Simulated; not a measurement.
TeRh (P6_3/mmc), a vibration from a frozen displacement

All numbers below come from DFT PBEsol, scalar-relativistic, plane waves, PAW. Cutoff 420 eV, Γ-centred 12×12×8 k-points, Gaussian smearing of 0.15 eV. Spin–orbit coupling is left out, which matters for the heavy elements here. No spin polarisation. Energies are free energies at this smearing, counted from the undisturbed cell; pressure is positive in compression.

The starting cell (as given, not relaxed at this level; it stands at -0.2 GPa, and it needn't be the usual structure):

```yaml
crystal:
  lattice:
    - [3.99000, 0.00000, 0.00000]
    - [-1.99500, 3.45544, 0.00000]
    - [0.00000, 0.00000, 5.66000]
  atoms:
    - { symbol: Te, position: [0.33333, 0.66667, 0.25000] }
    - { symbol: Te, position: [0.66667, 0.33333, 0.75000] }
    - { symbol: Rh, position: [0.00000, 0.00000, 0.00000] }
    - { symbol: Rh, position: [0.00000, 0.00000, 0.50000] }
```

Every Rh atom is moved by x along the Cartesian unit vector (0.707, -0.707, 0.000); the cell and all other atoms stay fixed. The cell's volume is 78.04 Å³; the moved atoms weigh 205.811 u together and the others 255.200 u. Some rows repeat others by symmetry and weren't run.

| x (Å) | ΔE (meV/cell) | total force on the moved atoms along the move (eV/Å) | pressure (GPa) |
| --- | --- | --- | --- |
| -0.1000 | 54.78 | 1.1179 | 0.3957 |
| -0.0875 | 41.75 | 0.9687 | 0.2526 |
| -0.0750 | 30.55 | 0.8236 | 0.1289 |
| -0.0625 | 21.14 | 0.6817 | 0.0245 |
| -0.0500 | 13.50 | 0.5425 | -0.0608 |
| -0.0375 | 7.58 | 0.4050 | -0.1270 |
| -0.0250 | 3.36 | 0.2693 | -0.1743 |
| 0.0000 | 0.00 | 0.0000 | -0.2120 |
| 0.0250 | 3.36 | -0.2693 | -0.1743 |
| 0.0375 | 7.58 | -0.4050 | -0.1270 |
| 0.0500 | 13.50 | -0.5425 | -0.0608 |
| 0.0625 | 21.14 | -0.6817 | 0.0245 |
| 0.0750 | 30.55 | -0.8236 | 0.1289 |
| 0.0875 | 41.75 | -0.9687 | 0.2526 |
| 0.1000 | 54.78 | -1.1179 | 0.3957 |

Q: What frequency belongs to this motion?

A: The force constant is k = −dF/dx = 10.771 eV/Å², from the parabola through x = -0.0250, 0 and 0.0250. In every cell the moved atoms swing against the rest, so the mass is μ = m₁m₂/(m₁ + m₂) = 113.930 u, and ν̃ = 521.5 cm⁻¹ × √(|k|/μ) = 160 cm⁻¹. To first order in x, and within 1 %, the force on every atom lies along the move and, within each of the two groups, in proportion to the atom's mass, so this is itself a mode at the zone centre of this cell.

Q: How far does the harmonic law reach?

A: At x = -0.100 Å, kx²/2 = 53.85 meV against the computed 54.78 meV (+1.7 %): the well is still close to harmonic there.

Q: The pressure changes with x². What does that say about the frequency under compression?

A: With E = k(V)x²/2, k ∝ V^(−2γ) and x scaling with the cell as V^(1/3), P − P0 = −∂E/∂V = (2γ − 2/3) ΔE/V. At x = 0.0375 Å, V(P − P0) = 78.04 × 0.08503 / 160.2 eV = 41.41 meV and ΔE = 7.58 meV, so γ = 1/3 + V(P − P0)/(2ΔE) = 3.07. This is the Grüneisen parameter of the motion under uniform scaling of the cell: shrinking the cell evenly by 1 % in volume raises the frequency by about 3.07 %.

In a metal these slopes depend on the k mesh and the smearing.

Timing: 8 of the runs behind this (PBEsol single point; inputs of 4 atoms) took 22 s to 1.9 min of wall time each (median 83 s), on one thread of Arm Neoverse V1 or Arm Neoverse V2. Launch command: `dft run input.yaml --threads 1 --pin off --max-ram 2560MiB --backend cpu --events-out ev --progress --plain --runs-dir out`. The hosts were shared with other jobs. The program was a development build.
